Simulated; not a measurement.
The system is TiOs.

```
Os Ti
1.0
     3.08000    0.00000    0.00000
     0.00000    3.08000    0.00000
     0.00000    0.00000    3.08000
Os Ti
1 1
Direct
  0.00000 0.00000 0.00000
  0.50000 0.50000 0.50000
```

- Program: an electronic-structure code
- Task: relaxation of cell and atoms
- Functional: PBEsol
- Dispersion: D3(BJ)-ATM
- Potentials or basis: built-in PAW
- Cutoff: 420 eV (not typed: the program's choice for these potentials)
- k mesh: 9 × 9 × 9
- Occupations: fermi-dirac, width 0.05 eV
- Spin: no spin polarisation

At the start: volume 14.61 Å³/atom.

Where does the relaxation end?

It ends after 5 steps and the volume is 14.03 Å³/atom (-3.9 %); space group Pm-3m (No. 221, to 0.05 Å).

The path:
```csv
step,energy change (eV),largest force (eV/Å),volume (Å³)
1,0.0000,0.0000,29.22
2,-0.0383,0.0000,28.17
3,-0.0386,0.0000,28.06
4,-0.0386,0.0000,28.07
5,-0.0383,0.0000,28.07
```

Final structure:
```cif
data_structure
_symmetry_space_group_name_H-M 'P 1'
_symmetry_Int_Tables_number 1
_cell_length_a 3.0390
_cell_length_b 3.0390
_cell_length_c 3.0390
_cell_angle_alpha 90.000
_cell_angle_beta 90.000
_cell_angle_gamma 90.000
_cell_volume 28.07
loop_
_atom_site_label
_atom_site_type_symbol
_atom_site_fract_x
_atom_site_fract_y
_atom_site_fract_z
_atom_site_occupancy
Os1 Os 0.00000 0.00000 0.00000 1
Ti1 Ti 0.50000 0.50000 0.50000 1
```

Caveat: the plane-wave basis is chosen anew once the cell has moved, so the energies of steps on either side of that aren't comparable; pairwise dispersion overbinds metals, which lowers pressure and volume; the PAW data sets come from PBE, with cores solved anew for the run's functional, which leaves a small shift of forces and pressure.

The run behind this (2 atoms in its input) took 5.9 s on 2 threads of Arm Neoverse V1, with a peak memory of 0.31 GiB. The command was `dft run input.yaml --threads 2 --pin off --max-ram 5632MiB --backend cpu --events-out ev --progress --plain --runs-dir out`. The host was shared with other jobs. The program was a development build.
